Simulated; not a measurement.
A run of the program is set up as follows.

input.yaml

```yaml
crystal:
  lattice:
    - [4.2921, 0.0, 0.0]
    - [0.0, 4.2921, 0.0]
    - [0.0, 0.0, 4.2921]
  atoms:
    - { symbol: Yb, position: [0.0, 0.0, 0.0], spin: 1.0 }
    - { symbol: Al, position: [0.5, 0.0, 0.5] }
    - { symbol: Al, position: [0.5, 0.5, 0.0] }
    - { symbol: Al, position: [0.0, 0.5, 0.5] }
hamiltonian:
  xc: pbesol
  pseudopotentials: { kind: paw }
magnetization:
  spin_polarized: true
kpoints:
  mp_grid: { grid: [6, 6, 6] }
  band_path:
    path:
      - [[0.0, 0.0, 0.0], [0.0, 0.5, 0.0], [0.5, 0.5, 0.0], [0.0, 0.0, 0.0], [0.5, 0.5, 0.5], [0.0, 0.5, 0.0]]
      - [[0.5, 0.5, 0.0], [0.5, 0.5, 0.5]]
    npoints: 14
scf:
  occupations: { method: fermi_dirac, width: 0.05 }
  n_extra_bands: 10
output:
  forces: true
  stress: true
  eigenvalues: true
  fatbands: true
```

Potentials or basis: built-in PAW.

The run is started by

```sh
$ dft run input.yaml --threads 2 --pin off --max-ram 5632MiB --backend cpu --events-out ev --progress --plain --runs-dir out
```

(1) Predict the absolute moment.

(2) Estimate the net moment.

(3) What does it give for the pressure?

Results:

(1) 0.00 μB per cell.

(2) 0.00 μB per cell.

(3) -5.0 GPa.

Caveat: spin-orbit coupling is left out, which moves the levels of the heavy elements; without U or exact exchange the f levels are misplaced, which can close gaps and shift moments and volumes; the PAW data sets come from PBE, with cores solved anew for the run's functional, which leaves a small shift of forces and pressure; the starting moments weren't kept.

A run of the PBEsol band structure behind this (4 atoms in its input) took 34 s (wall time) on 2 threads of Intel Xeon at 2.5 GHz (Skylake/Cascade Lake), with a peak memory of 0.45 GiB. The host was shared, so the time is rough. The program was a development build.
